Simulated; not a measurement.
Crystal: MnAu2.

```
Au Mn
1.0
    -1.68150    1.68150    4.29600
     1.68150   -1.68150    4.29600
     1.68150    1.68150   -4.29600
Au Mn
2 1
Direct
  0.65000 0.65000 0.00000
  0.35000 0.35000 0.00000
  0.00000 0.00000 0.00000
```

Base run:

```yaml
Program: an electronic-structure code
Functional: PBEsol
Potentials_or_basis: all-electron LAPW, scalar-relativistic
Cutoff: 299 eV
Density_cutoff: 1196 eV
Basis_error_allowed: 0.002 eV/atom
k_mesh: 11 × 11 × 11
Occupations: fermi-dirac, width 0.05 eV
Spin: collinear spin, ferromagnetic start
Starting_moments: "[0.0, 0.0, 4.0] μB"
```

Its results: pressure 1.2 GPa; net moment 4.00 μB per cell; site moments Au +0.07; Mn +3.84 μB; largest force 1.984 eV/Å.

Question: The run is repeated on the same cell with these changes: functional from PBEsol to LDA. What comes out?

Answer: Pressure -4.2 GPa; net moment 3.95 μB per cell; site moments Au +0.07; Mn +3.76 μB; largest force 1.843 eV/Å.

LDA binds more tightly than PBEsol, so the same cell stands under less pressure.

Caveats: forces of over 1 eV/Å show positions far from the minimum, so gaps and moduli don't describe the material at rest.

Not every run made on this cell is shown here.

Wall time of the runs with 3 atoms in the input: PBEsol band structure, 84 s; LDA band structure, 96 s. They ran on 4 threads of Arm Neoverse V1. Each time covers all that its run computed. The hosts were shared, so the times are rough. The program was a development build.
